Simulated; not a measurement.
The system is Fe.

```
Fe
1.0
     2.99688    1.94174    1.96511
     1.49844    3.88348    1.96511
     1.49844    1.94174    3.93021
Fe
2
Direct
  0.00000 0.00000 0.00000
  0.50000 0.50000 0.50000
```

Alike in all runs: program unnamed; functional r2SCAN; potentials or basis all-electron LAPW, scalar-relativistic; cutoff 316 eV (chosen from the basis error); basis error allowed 0.001 eV/atom; k mesh 11 × 9 × 9; occupations fermi-dirac, width 0.05 eV.

The same cell was started in several ways:

```csv
start,free energy over the lowest (meV/atom),net moment (μB),site or absolute moments (μB),gap
"collinear spin, ferromagnetic start of up to 3 μB",0.0,5.28,Fe +2.77,none (metal or under the smearing width)
no spin polarisation,1126.3,-,-,none (metal or under the smearing width)
"collinear spin, random start of up to 1.68 μB",0.0,5.28,Fe +2.77,none (metal or under the smearing width)
"collinear spin, antiferromagnetic start of up to 3 μB",354.4,0.00,"Fe +2.57, -2.57",none (metal or under the smearing width)
"collinear spin, ferrimagnetic start of up to 3 μB",354.4,0.00,"Fe +2.57, -2.57",none (metal or under the smearing width)
```

The spin-polarised runs without a constraint all converged, yet they end up to 354 meV/atom apart: a converged run can sit in a state that isn't the lowest. Allowing spin polarisation gains 1126 meV/atom. A still lower state may exist.

Caveats: the k mesh is thin for a metal, which can move the energy by tens of meV per atom; the magnetic or orbital state may not be the lowest (some runs); the starting moments weren't kept (some runs).

Cost: 5 timed runs behind this (r2SCAN single point; inputs of 2 atoms) took 86 s to 5.8 min of wall time each (median 3.6 min), on 2 threads of Arm Neoverse N1. Launch command: `dft run input.yaml --threads 2 --pin off --max-ram 6144MiB --backend cpu --events-out ev --progress --plain --runs-dir out`. The hosts were shared, so the times are rough. The program was a development build.
